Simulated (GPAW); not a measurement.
Fe3Ge:

```xyz
4
Lattice="3.6605 0.0000 0.0000 0.0000 3.6605 0.0000 0.0000 0.0000 3.6605" Properties=species:S:1:pos:R:3 pbc="T T T"
Ge    0.0000    0.0000    0.0000
Fe    1.8303    0.0000    1.8303
Fe    1.8303    1.8303    0.0000
Fe    0.0000    1.8303    1.8303
```

The cell comes from a database or a generator and needn't be the stable form of this composition.

| Item | Value |
| --- | --- |
| Program | GPAW 26.7.0 |
| Task | relaxation of cell and atoms |
| Functional | PBEsol |
| Dispersion | D4 |
| Potentials or basis | PAW data sets generated in the run's folder for this functional |
| Cutoff | 600 eV |
| Basis | pw |
| k mesh | 7 × 7 × 7 |
| Occupations | fermi-dirac, width 0.05 eV |
| Spin | collinear spin, ferromagnetic start |
| Starting moments | [0.0, 3.0, 3.0, 3.0] μB |

At the start: pressure -12.6 GPa; volume 12.26 Å³/atom.

**Question.** Where does the relaxation end?

**Answer.** Over 4 steps the energy falls by 33.2 meV/atom and the volume is 11.47 Å³/atom (-6.5 %); space group Pm-3m (No. 221, to 0.05 Å); moment 6.20 μB per cell.

The path:
```csv
step,energy change (eV),largest force (eV/Å),pressure (GPa),volume (Å³)
1,0.0000,0.0000,-12.59,49.05
2,-0.0369,0.0000,-10.97,48.54
3,-0.1307,0.0000,1.62,45.51
4,-0.1329,0.0000,-0.11,45.87
```

Final structure:
```cif
data_structure
_symmetry_space_group_name_H-M 'P 1'
_symmetry_Int_Tables_number 1
_cell_length_a 3.5796
_cell_length_b 3.5796
_cell_length_c 3.5796
_cell_angle_alpha 90.000
_cell_angle_beta 90.000
_cell_angle_gamma 90.000
_cell_volume 45.87
loop_
_atom_site_label
_atom_site_type_symbol
_atom_site_fract_x
_atom_site_fract_y
_atom_site_fract_z
_atom_site_occupancy
Ge1 Ge 0.00000 0.00000 0.00000 1
Fe1 Fe 0.50000 0.00000 0.50000 1
Fe2 Fe 0.50000 0.50000 0.00000 1
Fe3 Fe 0.00000 0.50000 0.50000 1
```

Caveat: each step starts from the last one's moments, so a moment once lost doesn't come back; the real-space grid changes only in steps as the cell moves; pairwise dispersion overbinds metals, which lowers pressure and volume.

Timing: the PBEsol+D4 cell relaxation behind this (4 atoms in its input) took 3 min (wall time) on one thread of AMD EPYC 7R43 (Zen 3). The host was shared with other jobs, which can slow a run.
